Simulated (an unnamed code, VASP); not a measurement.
AgI: VASP beside the unnamed code

INCAR

```
SYSTEM = AgI
ALGO = Normal ; EDIFF = 1E-7
ENCUT = 520 ; GGA = PE
ISIF = 2 ; ISMEAR = -1
LASPH = .True. ; LCHARG = .False.
LREAL = .False. ; LWAVE = .False.
NBANDS = 16 ; NELM = 80
PREC = Accurate ; SIGMA = 0.05
```

KPOINTS

```
k-points
0
Gamma
  8 8 8
  0 0 0
```

File POSCAR:

```
AgI
1.0
    0.0000000000      3.1250901811      3.1250901811
    3.1250901811      0.0000000000      3.1250901811
    3.1250901811      3.1250901811      0.0000000000
I Ag
1 1
Direct
    0.5000000000      0.5000000000      0.5000000000
    0.0000000000      0.0000000000      0.0000000000
```

input.yaml

```yaml
crystal:
  lattice:
    - [0.0, 3.1250901811, 3.1250901811]
    - [3.1250901811, 0.0, 3.1250901811]
    - [3.1250901811, 3.1250901811, 0.0]
  atoms:
    - { symbol: I, position: [0.5, 0.5, 0.5] }
    - { symbol: Ag, position: [0.0, 0.0, 0.0] }
hamiltonian:
  xc: pbe
  pseudopotentials: { kind: paw }
kpoints:
  mp_grid: { grid: [8, 8, 8] }
scf:
  occupations: { method: fermi_dirac, width: 0.05 }
output:
  forces: true
  stress: true
  eigenvalues: true
```

Change from the starting cell: volume scaled by 1.04.

Alike in both runs: task single point; functional PBE; k mesh 8 × 8 × 8; occupations fermi-dirac, width 0.05 eV; no spin polarisation.

```csv
,VASP,unnamed code
version,VASP 6.6.1,unnamed code
potentials or method,"VASP PAW PBE potentials, release 64 (I, Ag)",unnamed-code PAW
plane-wave cutoff (eV),520,420
valence electrons in the cell,18,36
```

VASP gave:

| Quantity | Value |
| --- | --- |
| gap on the k mesh at the Fermi level (eV) | 0.84 |
| least direct gap on the mesh (eV) | 2.13 |
| pressure (GPa) | -1.4 |

Q: Estimate the unnamed code's values.

A: gap on the k mesh at the Fermi level (eV): 0.83; least direct gap on the mesh (eV): 2.13; pressure (GPa): -1.4.

The two sets of potentials don't hold the same shells in valence.

Caveats: spin-orbit coupling is left out, which moves the levels of the heavy elements. A k mesh can miss the band edges.

Time and hardware:

- unnamed code: 1.8 s of wall time on 1 thread of an Intel Xeon at 2.3 GHz, started by `dft run input.yaml --threads 1 --pin off --max-ram 3584MiB --backend cpu --events-out ev --progress --plain --runs-dir out`.

Each time is that of a single run on a shared host, so it is rough. A time includes anything else that the run computed. The unnamed code was a development build. These times show the scale of the cost.
